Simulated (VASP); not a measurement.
# TiSe (P6_3/mmc) in VASP: further runs

One crystal, TiSe, is run at these levels: PBE; tasks: single point.

Everything below comes from runs of VASP 6.6.1. Logs are shortened: lines on timing, memory, paths and dates and some standing lists are left out, and cuts for length are marked.

## Step 1: The structure

It takes space group P6_3/mmc (No. 194, hexagonal). The conventional cell has a = 3.559 Å, b = 3.559 Å, c = 6.220 Å, α = 90.00°, β = 90.00°, γ = 120.00°. Around Se (site symmetry -6m2) lie 6 Ti at 2.58 Å. Around Ti (site symmetry -3m) lie 6 Se at 2.58 Å.

## Step 2: Single point, PBE

INCAR reads:

```
PREC     = Accurate       # precision mode
ENCUT    = 400            # plane-wave cutoff, eV
EDIFF    = 1E-6           # SCF threshold, eV
ISMEAR   = 0              # smearing method
SIGMA    = 0.2            # smearing width, eV
LREAL    = F              # projectors in reciprocal space
LASPH    = T              # aspherical terms in the spheres
NELM     = 100            # most SCF steps
ALGO     = Normal         # electronic algorithm
ISIF     = 2              # what is computed and relaxed
LWAVE    = F              # write WAVECAR
LCHARG   = F              # write CHGCAR
GGA      = PE             # functional
ADDGRID  = F
```

KPOINTS reads:

```
Automatic mesh
0
Gamma
  4 4 2
```

POSCAR reads:

```
TiSe
1.0
    3.5590000000      0.0000000000      0.0000000000
   -1.7795000000      3.0821844121      0.0000000000
    0.0000000000      0.0000000000      6.2200000000
Se Ti
2 2
Direct
    0.6666666667      0.3333333333      0.7500000000
    0.3333333333      0.6666666667      0.2500000000
    0.0000000000      0.0000000000      0.5000000000
    0.0000000000      0.0000000000      0.0000000000
```

Potentials or basis: VASP PAW PBE potentials, release 64 (Se, Ti_sv).

Run with:

```console
cat potpaw_PBE.64/Se/POTCAR potpaw_PBE.64/Ti_sv/POTCAR > POTCAR
mpirun -np 1 vasp_std > vasp.out
```

OUTCAR:

```text
PREC = Accurate
   ENCUT = 400
   EDIFF = 1E-6
   ISMEAR = 0
   LREAL = F
   LASPH = T
   NELM = 100
   ISIF = 2
   GGA = PE

 Found      8 irreducible k-points:

 Following reciprocal coordinates:
            Coordinates               Weight
  0.000000  0.000000  0.000000      1.000000
  0.250000 -0.000000  0.000000      6.000000
  0.500000 -0.000000  0.000000      3.000000
  0.250000  0.250000  0.000000      6.000000
  0.000000  0.000000  0.500000      1.000000
  0.250000 -0.000000  0.500000      6.000000
   k-points           NKPTS =      8   k-points in BZ     NKDIM =      8   number of bands    NBANDS=     22
   number of dos      NEDOS =    301   number of ions     NIONS =      4
   total plane-waves  NPLWV =  24192
   dimension x,y,z NGX =    24 NGY =   24 NGZ =   42
   dimension x,y,z NGXF=    48 NGYF=   48 NGZF=   84
   ions per type =               2   2
   NGX,Y,Z   is equivalent  to a cutoff of  11.21, 11.21, 11.23 a.u.
   NGXF,Y,Z  is equivalent  to a cutoff of  22.42, 22.42, 22.45 a.u.
 SYSTEM =  unknown system
   PREC   = accura    normal or accurate (medium, high low for compatibility)
   ISTART =      0    job   : 0-new  1-cont  2-samecut
   ICHARG =      2    charge: 1-file 2-atom 10-const
   ISPIN  =      1    spin polarized calculation?
   LNONCOLLINEAR =      F non collinear calculations
   LSORBIT =      F    spin-orbit coupling
   LASPH  =      T    aspherical Exc in radial PAW
   ENCUT  =  400.0 eV  29.40 Ry    5.42 a.u.   5.80  5.80 10.14*2*pi/ulx,y,z
   NELM   =    100;   NELMIN=  2; NELMDL= -5     # of ELM steps
   EDIFF  = 0.1E-05   stopping-criterion for ELM
   LREAL  =      F    real-space projection
   EDIFFG = 0.1E-04   stopping-criterion for IOM
   NSW    =      0    number of steps for IOM
   IBRION =     -1    ionic relax: 0-MD 1-quasi-New 2-CG
   NFREE  =      0    steps in history (QN), initial steepest desc. (CG)
   ISIF   =      2    stress and relaxation
   ISYM   =      2    0-nonsym 1-usesym 2-fastsym
   POTIM  = 0.5000    time-step for ionic-motion
   TEBEG  =    0.0;   TEEND  =   0.0 temperature during run
   PSTRESS=    0.0 pullay stress
   NELECT =      36.0000    total number of electrons
   NUPDOWN=      -1.0000    fix difference up-down
   EMIN   =  10.00;   EMAX   =-10.00  energy-range for DOS
   EFERMI =   0.00;   METHOD = LEGACY
   ISMEAR =     0;   SIGMA  =   0.20  broadening in eV -4-tet -1-fermi 0-gaus
   EFERMI_NEDOS =   21; number of points for ismear=-14 and -15
   IALGO  =     38    algorithm
   IMIX   =      4    mixing-type and parameters
     AMIX     =   0.40;   BMIX     =  1.00
     AMIX_MAG =   1.60;   BMIX_MAG =  1.00
  volume/ion in A,a.u.               =      17.06       115.11
  Fermi-wavevector in a.u.,A,eV,Ry     =   1.322868  2.499859 23.809937  1.749981
  Thomas-Fermi vector in A             =   2.452518
   LORBIT       =      0    0 simple, 1 ext, 2 COOP (PROOUT), +10 PAW based schemes
   GGA     = PE    functional components
   LHFCALC =     F    Hartree Fock is set to
   AEXX    =    0.0000 exact exchange contribution
   IVDW    =     0    specifies the selected vdW correction
   LEPSILON=     F    determine dielectric tensor
   LRPA    =     F    only Hartree local field effects (RPA)
 non-spin polarized calculation
 Gauss-broadening in eV      SIGMA  =   0.20
  energy-cutoff  :      400.00
  volume of cell :       68.23
 maximum number of plane-waves:      1275
 NGX is ok and might be reduce to    24
   NGX = 11   NGY = 11   NGZ = 21

 number of electron      36.0000029 magnetization

 Free energy of the ion-electron system (eV)
  ---------------------------------------------------
  ext. energy  EPLUGINS =         0.00000000
  ---------------------------------------------------
  free energy    TOTEN  =       -26.82617028 eV

  energy without entropy =      -26.72526109  energy(sigma->0) =      -26.77571568

 E-fermi :   8.9855     XC(G=0): -11.3240

 val. band max:        8.9796655602   @ k =   0.0000   0.0000   0.5000
 cond. band min:       9.0113602672   @ k =   0.2500   0.2500   0.0000
 fundamental gap:      0.0316947071
 Fermi energy:         8.9854935609

 k-point     1 :       0.0000    0.0000    0.0000
  band No.  band energies     occupation
      1     -48.5262      2.00000
      2     -48.5059      2.00000
      3     -24.9228      2.00000
      4     -24.8378      2.00000
      5     -24.8378      2.00000
      6     -24.8137      2.00000
      7     -24.8137      2.00000
      8     -24.6894      2.00000
      9      -7.0000      2.00000
     10      -5.6065      2.00000
     11       1.2209      2.00000
     12       4.6360      2.00000
     13       4.6360      2.00000
     14       6.5139      2.00000
     15       6.9671      2.00000
     16       7.1683      2.00000
     17       7.1683      2.00000
     18       8.4017      1.99996
     19       8.4017      1.99996
     20       8.4324      1.99991
     21       8.4324      1.99991
     22      10.0276      0.00000

 k-point     2 :       0.2500   -0.0000    0.0000
  band No.  band energies     occupation
      1     -48.5220      2.00000
      2     -48.5018      2.00000
      3     -24.9083      2.00000
      4     -24.8873      2.00000
      5     -24.8552      2.00000
      6     -24.8490      2.00000
      7     -24.8230      2.00000
      8     -24.6833      2.00000
      9      -6.3660      2.00000
     10      -5.4842      2.00000
     11       2.1203      2.00000
     12       3.4824      2.00000
     13       3.9111      2.00000
     14       4.6036      2.00000
     15       5.0089      2.00000
     16       5.8526      2.00000
     17       7.1725      2.00000
     18       9.0436      0.68128
     19       9.0637      0.58004
     20       9.2008      0.12787
     21       9.7643      0.00000
     22       9.9564      0.00000

 k-point     3 :       0.5000   -0.0000    0.0000
  band No.  band energies     occupation
      1     -48.5182      2.00000
      2     -48.4985      2.00000
      3     -24.9372      2.00000
      4     -24.8963      2.00000
      5     -24.8928      2.00000
      6     -24.8602      2.00000
      7     -24.8323      2.00000
      8     -24.6772      2.00000
      9      -5.5351      2.00000
     10      -5.3543      2.00000
     11       1.4612      2.00000
     12       3.0239      2.00000
     13       3.5847      2.00000
     14       3.9214      2.00000
     15       4.3761      2.00000
     16       5.4565      2.00000
     17       6.8239      2.00000
     18       8.5700      1.99669
     19       9.5453      0.00008
     20       9.9455      0.00000
     21      10.1360      0.00000
     22      10.2648      0.00000

 k-point     4 :       0.2500    0.2500    0.0000
  band No.  band energies     occupation
      1     -48.5182      2.00000
      2     -48.4983      2.00000
      3     -24.9177      2.00000
      4     -24.8936      2.00000
      5     -24.8804      2.00000
      6     -24.8790      2.00000
      7     -24.8484      2.00000
      8     -24.6772      2.00000
      9      -5.5576      2.00000
     10      -5.3489      2.00000
     11       2.2651      2.00000
     12       2.9234      2.00000
     13       3.3859      2.00000
     14       3.5979      2.00000
     15       4.1390      2.00000
     16       4.4717      2.00000
     17       8.2585      2.00000
     18       9.0114      0.85487
     19       9.3767      0.00568
     20       9.3980      0.00354
     21      10.0095      0.00000
     22      10.2199      0.00000

 k-point     5 :       0.0000    0.0000    0.5000
  band No.  band energies     occupation
      1     -48.5157      2.00000
      2     -48.5157      2.00000
      3     -24.8257      2.00000
      4     -24.8257      2.00000
      5     -24.8257      2.00000
      6     -24.8257      2.00000
      7     -24.8072      2.00000
      8     -24.8072      2.00000
      9      -6.3918      2.00000
     10      -6.3918      2.00000
     11       3.2436      2.00000
     12       3.2436      2.00000
     13       5.4473      2.00000
     14       5.4473      2.00000
     15       5.4473      2.00000
     16       5.4473      2.00000
     17       8.9512      1.19187
     18       8.9512      1.19187
     19       8.9512      1.19186
     20       8.9512      1.19186
     21       8.9797      1.03287
     22       8.9797      1.03287

 k-point     6 :       0.2500   -0.0000    0.5000
  band No.  band energies     occupation
      1     -48.5120      2.00000
      2     -48.5120      2.00000
      3     -24.8717      2.00000
      4     -24.8717      2.00000
      5     -24.8360      2.00000
      6     -24.8360      2.00000
      7     -24.7963      2.00000
      8     -24.7963      2.00000
      9      -5.9548      2.00000
     10      -5.9548      2.00000
     11       2.7973      2.00000
     12       2.7973      2.00000
     13       4.5258      2.00000
     14       4.5258      2.00000
     15       5.1523      2.00000
     16       5.1523      2.00000
     17       8.1061      2.00000
     18       8.1061      2.00000
     19       9.1958      0.13702
     20       9.1958      0.13702
     21       9.8637      0.00000
     22       9.8637      0.00000

 [... further k-points ...]

------------------------ aborting loop because EDIFF is reached ----------------------------------------

  FORCE on cell =-STRESS in cart. coord.  units (eV):
  Direction    XX          YY          ZZ          XY          YZ          ZX
  --------------------------------------------------------------------------------------
  -------------------------------------------------------------------------------------
  Total        0.8086204      0.8086204      4.3622432      0.0000000      0.0000000     -0.0000000
  in kB       18.9879586     18.9879586    102.4338428      0.0000000      0.0000000     -0.0000000
  external PRESSURE =      46.8032533 kB  Pullay stress =       0.0000000 kB

 VOLUME and BASIS-vectors are now :
 -----------------------------------------------------------------------------
  energy-cutoff  :      400.00
  volume of cell :       68.23
      direct lattice vectors                 reciprocal lattice vectors
     3.559000000  0.000000000  0.000000000     0.280977803  0.162222610  0.000000000
    -1.779500000  3.082184412  0.000000000     0.000000000  0.324445220  0.000000000
     0.000000000  0.000000000  6.220000000     0.000000000  0.000000000  0.160771704

 POSITION                                       TOTAL-FORCE (eV/Angst)
 -----------------------------------------------------------------------------------
      1.77950      1.02739      4.66500        -0.000000      0.000000      0.000000
     -0.00000      2.05479      1.55500         0.000000     -0.000000      0.000000
      0.00000      0.00000      3.11000         0.000000      0.000000      0.000000
      0.00000      0.00000      0.00000         0.000000      0.000000      0.000000
 -----------------------------------------------------------------------------------
    total drift:                               -0.000000      0.000000     -0.000000

  FREE ENERGIE OF THE ION-ELECTRON SYSTEM (eV)
  ---------------------------------------------------
  free  energy   TOTEN  =       -26.8261702788 eV

  energy  without entropy=      -26.7252610880  energy(sigma->0) =      -26.77571568
```

Run time: 15 s. Hardware: 1 thread of AMD EPYC 7R43 (Zen 3), shared host; peak memory 0.11 GiB.

The run converged, but some of its settings lie outside the range that counts as converged, so its numbers aren't taken as properties of the crystal.

What came out:

- Free energy: -26.8262 eV
- Pressure: 4.7 GPa

Caveat: the k mesh is coarse (spacing up to 0.51 Å⁻¹), so the values aren't converged; the bands computed are all filled at some k points, so no gap is given.

## Step 3: Single point, PBE

INCAR: that of step 2 with these lines changed.

```diff
@@ -4,3 +4,3 @@
 ISMEAR   = 0              # smearing method
-SIGMA    = 0.2            # smearing width, eV
+SIGMA    = 0.01           # smearing width, eV
 LREAL    = F              # projectors in reciprocal space
```

KPOINTS is that of step 2.

POSCAR is that of step 2.

Potentials or basis: VASP PAW PBE potentials, release 64 (Se, Ti_sv).

Run with:

```console
cat potpaw_PBE.64/Se/POTCAR potpaw_PBE.64/Ti_sv/POTCAR > POTCAR
mpirun -np 1 vasp_std > vasp.out
```

Run time: 14 s. Hardware: 1 thread of AMD EPYC 7R43 (Zen 3), shared host; peak memory 0.12 GiB.

The run converged, but some of its settings lie outside the range that counts as converged, so its numbers aren't taken as properties of the crystal.

What came out:

```yaml
Free_energy: -26.7564 eV
Pressure: 4.5 GPa
```

Caveat: the k mesh is coarse (spacing up to 0.51 Å⁻¹), so the values aren't converged; the bands computed are all filled at some k points, so no gap is given.
